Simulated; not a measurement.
Phonon-limited resistivity of TiRu, calculated with an electronic-structure code

Space group Pm-3m (No. 221), 2 atoms in the cell of the first input below: a = 3.046 Å, b = 3.046 Å, c = 3.046 Å, α = 90.00°, β = 90.00°, γ = 90.00°.

The structure is a measured one, not always of the ambient phase, relaxed without spin–orbit coupling to zero pressure (pressure 0.0 GPa with this functional, without spin–orbit coupling). Functional: PBEsol.

Input:

```yaml
crystal:
  lattice:
    - [3.0462843057, 0.0, 0.0]
    - [0.0, 3.0462843057, 0.0]
    - [0.0, 0.0, 3.0462843057]
  atoms:
    - { symbol: Ti, position: [0.5, 0.5, 0.5] }
    - { symbol: Ru, position: [0.0, 0.0, 0.0] }
basis:
  ecutwfc: 420
  ecutrho_ratio: 4
kpoints:
  mp_grid: { grid: [12, 12, 12] }
hamiltonian:
  xc: pbesol
scf:
  occupations: { method: methfessel_paxton, width: 0.2 }
output: {}
phonons:
  supercell: [2, 2, 2]
  qpath:
    path:
      - [[0.0, 0.0, 0.0], [0.0, 0.5, 0.0], [0.5, 0.5, 0.0], [0.0, 0.0, 0.0], [0.5, 0.5, 0.5], [0.0, 0.5, 0.0]]
      - [[0.5, 0.5, 0.5], [0.5, 0.5, 0.0]]
    npoints: 6
  electrical_resistivity: { mesh: [24, 24, 24], temperatures: [50, 100, 200, 300, 500] }
  superconductivity: { mesh: [24, 24, 24], eliashberg_equations: false }
```

```bash
dft run input.yaml --threads 8 --pin off --max-ram 15360MiB --backend cpu --events-out ev --progress --plain --runs-dir out
```

Time: 43 s on 8 threads of Intel(R) Xeon(R) Platinum 8488C (Sapphire Rapids), with other jobs on the host, peak memory 2.6 GiB.

λ_tr,xx from the finest mesh down: 0.131, 0.133, 0.154. The next coarser mesh moves the resistivity at 300 K by 11 % along the axis that moves most.

The run gives λ_tr,xx = 0.131 and a Drude plasma energy ħω_p,xx = 4.92 eV.

Problem. Estimate the resistivity along x at 300 K from the high-temperature formula.

Solution. ħ/τ = 2π λ_tr k_B T = 0.0213 eV and ρ = 1/(ε0 ω_p² τ) = 6.54 μΩ cm. The Boltzmann solution gives 5.09 μΩ cm, so the estimate is 28 % high.

| T (K) | ρ_xx (μΩ cm) | ρ_zz (μΩ cm) | formula, xx | R_H, field along x, y or z (10⁻¹¹ m³/C) |
| --- | --- | --- | --- | --- |
| 50 | 0.07 | 0.07 | 1.09 | 34.6 |
| 100 | 0.80 | 0.80 | 2.18 | 73.5 |
| 200 | 3.01 | 3.01 | 4.36 | 78.5 |
| 300 | 5.09 | 5.09 | 6.54 | 78.8 |
| 500 | 9.01 | 9.01 | 10.90 | 78.7 |

At 300 K the next coarser mesh moves R_H by under 1 %.

At 50 K the solution is 0.065 times the linear formula, and at 500 K 0.83 times. The formula is meant for temperatures above the phonon energies and for bands that vary little within k_B T.

Caveats: not converged in the fine mesh; small supercell, couplings not converged in it.

The resistivity rises steeply on warming and then becomes nearly linear, as expected once the phonons that scatter through large angles are thermally populated. The linear formula overestimates it at every temperature, most severely at 50 K, where those phonons are largely frozen out. Freeze-out probably doesn't explain the whole gap at 500 K, because the calculated slope has by then fallen below that of the formula. This suggests that band velocities and scattering rates vary within the thermal window or over the Fermi surface.

The weak coupling is plausible for an ordered alloy with six valence electrons per atom, which typically places the Fermi level near a pseudogap between bonding and antibonding d states. The positive Hall coefficient indicates a predominantly hole-like response, but it isn't a direct carrier count in a multiband metal. Its rise and subsequent plateau probably reflect scattering whose distribution over the Fermi surface changes on warming, then settles. In real samples, antisite disorder would add residual resistivity and could alter the low-temperature Hall response.
